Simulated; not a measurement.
## CsTeF₅, one structure, two calculations

Cell: a Materials Project structure (computed, not necessarily an observed phase), atoms as given.

Space group Pnma (No. 62); a = 10.0952, b = 6.6250, c = 8.2127 Å.

| site | Wyckoff | site symmetry | x | y | z |
| --- | --- | --- | --- | --- | --- |
| Cs | 4c | .m. | 0.1703 | 0.2500 | 0.6341 |
| Te | 4c | .m. | 0.0673 | 0.2500 | 0.1383 |
| F9 | 8d | 1 | 0.1351 | 0.0469 | 0.9792 |
| F17 | 8d | 1 | 0.0694 | 0.0365 | 0.3079 |
| F25 | 4c | .m. | 0.2497 | 0.2500 | 0.1942 |

One atom of each set is listed.

First run. The numbers come from a DFT calculation (PBE, plane waves and PAW, scalar-relativistic, 420 eV cutoff, Γ-centred 2×3×3 k-points, Fermi–Dirac smearing 0.02 eV).

| site | V_zz (10²¹ V/m²) | η |
| --- | --- | --- |
| Cs | 3.06 | 0.24 |
| Te | -34.0 | 0.02 |
| F9 | 11.39 | 0.14 |
| F17 | 11.56 | 0.17 |
| F25 | 17.77 | 0.04 |

Second run. The same atoms and settings, except that the functional is r2SCAN and the cutoff is 500 eV.

**Question.** What does the second run give?

**Answer.** 

| site | V_zz | η | change of V_zz |
| --- | --- | --- | --- |
| Cs | 3.12 | 0.26 | +0.06 |
| Te | -38.1 | 0.02 | -4.12 |
| F9 | 11.78 | 0.15 | +0.39 |
| F17 | 11.92 | 0.19 | +0.36 |
| F25 | 18.16 | 0.03 | +0.39 |

The largest change of V_zz is on Te, from -34.0 to -38.1. In per cent, |V_zz| changes by +2 on Cs, +12 on Te, +2 to +3 on F (all sites that start above 0.5).

Without spin–orbit coupling the gradients at and beside Te can be off by some per cent, at some sites by more.
For the first run: The largest force is 0.7 eV/Å, so the atoms aren't at the calculated equilibrium and relaxing them would move these values.

Of two timed runs behind this (inputs of 28 atoms), the shorter took 67 s of wall time and the longer 2.2 min, on one thread of Intel Xeon Platinum 8259CL (Skylake/Cascade Lake). Launch command: `dft run input.yaml --threads 1 --pin off --max-ram 2560MiB --backend cpu --events-out ev --progress --plain --runs-dir out`. The hosts were shared, and the program was a development build.
